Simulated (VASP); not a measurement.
A run of VASP 6.6.1:

The input INCAR:

```
PREC = Accurate ; ENCUT = 520
EDIFF = 1E-6 ; ISMEAR = 0
SIGMA = 0.02 ; LREAL = F
LASPH = T ; NELM = 80
ALGO = Fast ; ISIF = 2
LWAVE = F ; LCHARG = F
GGA = PE ; ICORELEVEL = 1
```

File KPOINTS:

```
regular mesh
0
Gamma
  5 5 5
```

POSCAR

```
Si2N3
1.0
    4.6194980000     -2.7666430000      0.0000000000
    4.6194980000      2.7666430000      0.0000000000
    0.0000000000      0.0000000000      4.9468120000
Si N
4 6
Direct
    0.3298513600      0.0239555500      0.5071281500
    0.9752753600      0.6693795500      0.5071281500
    0.6683733600      0.9762815500      0.0071281500
    0.0229493600      0.3308575500      0.0071281500
    0.3415383600      0.1039345500      0.1671881500
    0.8952963600      0.6576925500      0.1671881500
    0.6566863600      0.8963025500      0.6671881500
    0.1029283600      0.3425445500      0.6671881500
    0.7763963600      0.2228345500      0.0253631500
    0.2307047800      0.7762170700      0.5173716700
```

Potentials or basis: VASP PAW PBE potentials, release 64 (Si, N).

Launch:

```sh
$ cat potpaw_PBE.64/Si/POTCAR potpaw_PBE.64/N/POTCAR > POTCAR
$ mpirun -np 1 vasp_std > vasp.out
```

Hardware: 1 thread of Intel(R) Xeon(R) Platinum 8488C (Sapphire Rapids), on a shared host.

Task: How long does it take, and how much memory?

Result: Run time: 5.4 min on 1 thread of Intel(R) Xeon(R) Platinum 8488C (Sapphire Rapids), on a shared host, peak memory 0.34 GiB. Counts: scf iterations 21, k points 63.
